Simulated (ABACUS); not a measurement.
Runs of ABACUS 3.10.1 on AlP. It takes space group F-43m (No. 216, cubic). The conventional cell has a = 5.451 Å, b = 5.451 Å, c = 5.451 Å, α = 90.00°, β = 90.00°, γ = 90.00°. P (site symmetry -43m) has 4 Al at 2.36 Å as nearest neighbours. Al (site symmetry -43m) has 4 P at 2.36 Å as nearest neighbours. 

| task | level | potentials or basis | k mesh | cutoff (eV) | SCF threshold on the density | eigensolver | symmetry key | threshold of the eigensolver | path | gap on the mesh (eV) | pressure (GPa) | V0 of scaled cells (Å³/atom) | B0 (GPa) |
| --- | --- | --- | --- | --- | --- | --- | --- | --- | --- | --- | --- | --- | --- |
| equation of state | PBEsol | PseudoDojo NC SR 0.4.1 PBE standard, plane waves | 6 × 6 × 6 | 599 | 1e-08 | dav | 1 | - | - | - | - | (a) | 86 |
| single point | PBE | unnamed-code NC PBE, TZDP LCAO (the cutoffs set its grid) | 7 × 7 × 7 | 1361 | 1e-07 | genelpa | 1 | - | - | 1.71 | 2.9 | - | - |
| single point | PBEsol | PseudoDojo NC SR 0.4.1 PBE standard, plane waves | 6 × 6 × 6 | 599 | 1e-08 | dav | 1 | - | - | 1.40 | 1.6 | - | - |
| equation of state | PBE | unnamed-code NC PBE, TZDP LCAO (the cutoffs set its grid) | 7 × 7 × 7 | 1361 | 1e-07 | scalapack_gvx | 1 | - | - | - | - | (b) | (c) |

Alike in all rows: no spin polarisation; cell as given; smearing fermi-dirac 0.05 eV.

Task: Fill in the values left out.

Result: (a) 20.60; (b) 20.92; (c) 82.

Caveats: the potentials were made for another functional, which shifts forces and pressure (some runs); the atomic orbitals were generated for these runs and aren't a published set (some runs); the basis of atomic orbitals isn't converged, which shifts pressures, moduli and gaps (some runs); an odd mesh through Γ misses points on the zone boundary, where band edges often lie (some runs).

Wall time of the runs with 2 atoms in the input, where recorded: PBEsol band structure, 3.7 s on 4 MPI ranks of AMD EPYC 7R43 (Zen 3); PBE band structure, 6.6 s on 4 MPI ranks of Intel Xeon 6975P-C (Granite Rapids); PBEsol equation of state, 10 s on 4 MPI ranks of AMD EPYC 7R43 (Zen 3). Launch command of the longest: `OMP_NUM_THREADS=1 mpirun -np 4 abacus > log`. Each time covers all that its run computed. The hosts were shared, so the times are rough.
